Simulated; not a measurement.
The system is Cs.

```
CELL_PARAMETERS angstrom
-3.12847 3.12847 3.12847
3.12847 -3.12847 3.12847
3.12847 3.12847 -3.12847
ATOMIC_POSITIONS crystal
Cs 0.00000 0.00000 0.00000
```

Base run:

- Program: an electronic-structure code
- Functional: r2SCAN
- Potentials or basis: all-electron LAPW, scalar-relativistic
- Cutoff: 42 eV (chosen from the basis error)
- Basis error allowed: 0.001 eV/atom
- k mesh: 6 × 6 × 6
- Occupations: fermi-dirac, width 0.05 eV
- Spin: no spin polarisation

Its results: pressure 0.0 GPa.

**Question.** The run is repeated on the same cell with these changes: functional from r2SCAN to LDA. What comes out?

**Answer.** Pressure -0.4 GPa.

Wall times: LDA band structure, 1.8 s; r2SCAN band structure, 2.8 s. They ran on one thread of Arm Neoverse V1. Each time covers all that its run computed. The hosts were shared, and the program was a development build.
